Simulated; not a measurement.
# CdTe: Pb on a Cd site

Level of theory: DFT PBE, scalar-relativistic, plane waves, PAW. Settings: 420 eV cutoff, 2×2×2 k-mesh, shifted by half a step, Gaussian smearing of 0.01 eV, collinear spin in charge +1 alone.

Host crystal, relaxed:

```xyz
4
Lattice="4.6767 0.0000 0.0000 -2.3384 4.0502 0.0000 0.0000 0.0000 7.6655" Properties=species:S:1:pos:R:3 pbc="T T T"
Cd    0.0000    2.7001    0.0017
Cd    2.3384    1.3501    3.8344
Te    0.0000    2.7001    2.8729
Te    2.3384    1.3501    6.7056
```

Supercell of 48 atoms, rows in host cell vectors: 0 -2 -1; -2 0 -1; 2 2 -1. Atoms relax at the host's cell, keeping the symmetry that the supercell leaves at the site. The cell is small, so energies carry finite-size errors of tenths of an eV. The host's Kohn–Sham gap is 0.61 eV.

Spin-orbit coupling is left out, which matters for the bands and energies of heavy elements.

Defect: Pb on a Cd site at (0.333, 0.667, 0.000) of the host cell, charge +2.

(1) Give the relaxed supercell.

Answers

(1)
```
Pb Cd Te
1.0
     4.67673   -8.10034   -7.66549
    -9.35346    0.00000   -7.66549
     4.67673    8.10034   -7.66549
Pb Cd Te
1 23 24
Direct
  0.66663 0.83329 0.49996
  0.33276 0.49943 0.16610
  0.00365 0.66607 0.32519
  0.49186 0.17031 0.33274
  0.49941 0.65852 0.83698
  0.16527 0.33348 0.49968
  0.83784 0.99685 0.15897
  0.16681 0.83301 0.99860
  0.83018 0.49230 0.67117
  0.66635 0.33194 0.00015
  0.32564 0.00450 0.66352
  0.00149 0.16816 0.83483
  0.67318 0.49396 0.33246
  0.33247 0.16777 0.99961
  0.00110 0.33294 0.16580
  0.49913 0.83985 0.16062
  0.49898 0.33199 0.66795
  0.16533 0.00128 0.33231
  0.83461 0.66565 0.99866
  0.16628 0.49914 0.83444
  0.83860 0.16972 0.50407
  0.67074 0.00526 0.83639
  0.32729 0.66580 0.50651
  0.00305 0.83741 0.67193
  0.53825 0.70491 0.37158
  0.20864 0.37531 0.04197
  0.87628 0.54153 0.20667
  0.37334 0.04294 0.20820
  0.37486 0.54001 0.70961
  0.04195 0.20898 0.37399
  0.70895 0.87318 0.04024
  0.04232 0.70733 0.87529
  0.70651 0.37357 0.54228
  0.54066 0.20862 0.87565
  0.20691 0.87561 0.53985
  0.87613 0.04280 0.70946
  0.54237 0.37586 0.20889
  0.20940 0.04133 0.87530
  0.87466 0.20863 0.04274
  0.37556 0.70904 0.04253
  0.37391 0.20986 0.54206
  0.04319 0.87539 0.20724
  0.70872 0.54058 0.87652
  0.04196 0.37607 0.70799
  0.70948 0.04705 0.37106
  0.53773 0.87615 0.71372
  0.20920 0.54222 0.37570
  0.88038 0.70439 0.54282
```
Around the defect: 3 Te at 2.94 Å, 1 Te at 2.95 Å. The run ended with a moment of 0.00 μB (no spin polarisation).

Wall-clock times with 48 atoms in the input, where recorded: PBE single point, 2.2 min on 4 threads of Intel Xeon at 2.5 GHz (Skylake/Cascade Lake); PBE relaxation (3 runs), 4.4 to 14 min each on 4 threads of Intel Xeon 6975P-C (Granite Rapids). Launch command: `dft run input.yaml --threads 4 --pin off --max-ram 10240MiB --backend cpu --events-out ev --progress --plain --runs-dir out`. Each time covers all that its run computed. The machines were shared with other jobs. The program was a development build.
